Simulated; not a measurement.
## YSe: enthalpy against pressure

YSe, Fm-3m, a = 5.759 Å. The structure is a COD entry; whether it is the stable form wasn't checked. The program: r2SCAN, PAW, 500 eV, Γ-centred 12×12×12 mesh on 2 atoms, Gaussian smearing 0.10 eV; no spin polarisation. Cell and atoms are relaxed at each pressure, and no other structure is tried, so the rows at high pressure may lie past a change of phase. y is the enthalpy over the state at zero pressure; there V0 = 23.876 Å³/atom. The pressures are the targets, met within 0.01 GPa.

| P (GPa) | y (eV/atom) |
| --- | --- |
| -2.0 | -0.3017 |
| 0.0 | 0.0000 |
| 2.0 | 0.2946 |
| 5.0 | 0.7248 |
| 10.0 | 1.4158 |
| 20.0 | ? |
| 40.0 | 5.1195 |

Q: Fit y = c1 P + c2 P² + c3 P³ to the other rows, say what c1 and c2 mean, and predict the missing value.

A: Least squares on the rows shown. y = 0.14894 P − 0.00080887 P² + 7.1288×10⁻⁶ P³. Since dH/dP = V, c1 is V0: 0.14894 eV/GPa × 160.2 = 23.860 Å³ against 23.876; c2 = −V0/(2B0) gives B0 = 92 GPa, where a Birch–Murnaghan fit to the volumes of the same runs (not shown) gives 84 GPa: a cubic over this range folds the higher terms into c2. Above P = −c2/(3 c3) = 38 GPa the cubic's slope, the volume, would rise with pressure, so the form fails there. At P = 20.0 the fit asked for gives 2.7123 eV/atom. The run gave 2.7260 eV/atom, so the fit is 0.0137 eV/atom too low, 0.25 % of the span of the series, against an rms of 0.0004 eV/atom on the fitted rows. With a term in P⁴ added, a fit to the same known rows predicts 2.7261 eV/atom, so most of the miss is curvature that the known rows already hold. Also, this row ran on the mesh 14×14×14, its neighbour on 12×12×12, which can shift it a little.

The cell has an odd number of electrons and ran without spin polarisation, so a magnetic or disproportionated state may lie lower. The mesh isn't the same in all rows (12×12×12, 14×14×14).

Run times: 7 of the runs behind this (inputs of 2 atoms) needed 23 to 43 s of wall time each (median 37 s), on one thread of Arm Neoverse V1 or virtual AMD Turin (Zen 5). Among them: r2SCAN cell relaxation, 39 s. Launch command: `dft run input.yaml --threads 1 --pin off --max-ram 2560MiB --backend cpu --events-out ev --progress --plain --runs-dir out`. The hosts were shared, and the program was a development build.
